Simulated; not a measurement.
## LiPb: moving Pb off its site

LiPb, R-3m, a = 4.987 Å, c = 6.188 Å (as given, not relaxed at this level: -0.8 GPa). The structure is a COD entry; whether it is the stable form wasn't checked. The program: PBEsol, PAW, 420 eV, Γ-centred 12×12×12 mesh on 2 atoms, Gaussian smearing 0.15 eV; no spin polarisation.

```yaml
crystal:
  lattice:
    - [2.49350, 1.43962, 2.06267]
    - [-2.49350, 1.43962, 2.06267]
    - [0.00000, -2.87925, 2.06267]
  atoms:
    - { symbol: Li, position: [0.50000, 0.50000, 0.50000] }
    - { symbol: Pb, position: [0.00000, 0.00000, 0.00000] }
```

Atom 2 (Pb) moves by x along the unit vector (0.577, 0.577, 0.577), with its periodic images; all else is held. y is the free energy of the cell over the start, F the force along the path summed over the moved atoms. Symmetry makes y even in x.

```tsv
x (Å)	y (meV)	F (eV/Å)
-0.5000	?	?
-0.2500	47.5	0.38
0.0000	0.0	0.00
0.0625	3.0	-0.10
0.1250	11.9	-0.19
0.1875	26.8	-0.28
0.3125	74.0	-0.47
0.3750	106.2	-0.56
0.4375	143.9	-0.65
```

Problem. Fit y = c2 x² + c4 x⁴ to the energies of the other rows, give the force constant, and predict energy and force of the missing row.

Solution. Least squares on the rows shown. y = 764.13 x² − 64.225 x⁴. The force constant is 2 c2 = 1.53 eV/Å² (for all images moving together, not for a lone atom). The force −dy/dx at the missing row is 0.73 eV/Å (computed 0.73). At x = -0.5000 the fit asked for gives 187.0 meV. The run gave 187.0 meV, the same to the digits shown.

Spin–orbit coupling is left out, which can shift energies with elements as heavy as these.

Time and hardware: 9 of the runs behind this (PBEsol single point; inputs of 2 atoms) took 6.1 s to 1.8 min of wall time each (median 75 s), on one thread of Arm Neoverse N1 or Arm Neoverse V1. Launch command: `dft run input.yaml --threads 1 --pin off --max-ram 2560MiB --backend cpu --events-out ev --progress --plain --runs-dir out`. The hosts were shared with other jobs. The program was a development build.
